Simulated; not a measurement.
Relaxing SbIrS

All numbers below come from an electronic-structure code, DFT PBEsol, scalar-relativistic, plane waves, PAW. Cutoff 420 eV, Γ-centred k mesh, Gaussian smearing, no spin polarisation in the final step.

This is the end of a relaxation of cell and atoms.

```
CELL_PARAMETERS angstrom
6.02320 0.00000 0.00000
0.00000 6.02320 0.00000
0.00000 0.00000 6.02320
ATOMIC_POSITIONS crystal
Sb 0.37610 0.37610 0.37610
Sb 0.12390 0.62390 0.87610
Sb 0.87610 0.12390 0.62390
Sb 0.62390 0.87610 0.12390
Ir 0.98446 0.51554 0.48446
Ir 0.51554 0.48446 0.98446
Ir 0.48446 0.98446 0.51554
Ir 0.01554 0.01554 0.01554
S 0.38316 0.11684 0.88316
S 0.11684 0.88316 0.38316
S 0.88316 0.38316 0.11684
S 0.61684 0.61684 0.61684
```

The zero of energy is the elements' standard structures at the same level; no fitted shifts are applied.

(1) What space group does it have?

(2) How far does it lie from the elements in energy?

(3) Is it a metal?

Answers

(1) P2_13 (No. 198). Conventional cell: a = 6.023 Å. Sb has 1 S at 2.51 Å and 3 Ir at 2.59 Å; around Ir lie 3 S at 2.43 Å and 3 Sb at 2.59 Å; around S lie 3 Ir at 2.43 Å and 1 Sb at 2.51 Å.

(2) -0.539 eV/atom.

(3) No, the gap on the 6×6×6 mesh is 1.30 eV.

The final run used a 6×6×6 mesh on its 12-atom cell and 0.02 eV smearing. Spin–orbit coupling is left out.

Cost: 2 runs of about 8.4 core-minutes in all, on Arm Neoverse V1 (shared hosts).